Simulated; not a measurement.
**Calculated 17O NMR of the central transition for Li6TeO6**

Cell: a computed structure from the Materials Project (it need not be an observed phase).

Space group R-3:H (No. 148); a = 5.8195, c = 13.7140 Å, γ = 120.00°.

```
site  Wyckoff  site symmetry       x       y       z
  Li      18f              1  0.2801  0.9221  0.4369
  Te       3a            -3.  0.0000  0.0000  0.0000
   O      18f              1  0.3128  0.9311  0.5841
```

One atom of each set is listed; the run and its k-mesh use a cell of 13 atoms with edges of 5.67, 5.67, 5.67 Å.

Level of theory: DFT, r2SCAN, plane waves and PAW, scalar-relativistic, 500 eV cutoff, Γ-centred 5×5×5 k-points, Fermi–Dirac smearing 0.02 eV.

17O has I = 5/2 and Q = -25.58 mb (Pyykkö 2018); at 11.7 T its Larmor frequency is ν₀ = 67.6 MHz. Only the quadrupole interaction is simulated: positions count from each site's isotropic chemical shift, and J coupling is left out, as are shift anisotropy and dipolar coupling, which fast spinning averages.

Q: Give C_Q, η, the quadrupolar product P_Q = |C_Q|(1 + η²/3)^½, the second-order isotropic shift and the breadth of the pattern (fast magic-angle spinning) for each O site.

A: 

| site | first shell | C_Q (MHz) | η | P_Q (MHz) | δ_QIS (ppm) | breadth (kHz) |
| --- | --- | --- | --- | --- | --- | --- |
| O | 4 Li at 1.93–2.10 Å, 1 Te at 1.96 Å; also 1 Li at 2.65 Å | -6.97 | 0.18 | 7.01 | -64.6 | 9.82 |

δ_QIS = −(ν_Q²/30ν₀²)[I(I+1) − 3/4](1 + η²/3) × 10⁶ ppm with ν_Q = 3|C_Q|/[2I(2I−1)]; it falls as 1/B₀² in ppm, and the breadth as 1/B₀ in kHz.

At O V_zz points along its one bond to Te (within 1°).

At this cell the r2SCAN pressure is -5 GPa, so with r2SCAN the cell would shrink if it were relaxed. The entry's cell may itself be off. The largest force is 0.5 eV/Å, so the atoms aren't at the calculated equilibrium and relaxing them would move these values. Without spin–orbit coupling the gradients at and beside Te can be off by some per cent, at some sites by more.

Hardware: 1 thread of Arm Neoverse V2 (aarch64; 8 cores open to the job, memory cap 2.5 GiB, no GPU), a shared host with a load of 0.8 a core. Wall time 30 s, CPU time 30 s, peak memory 0.87 GiB.
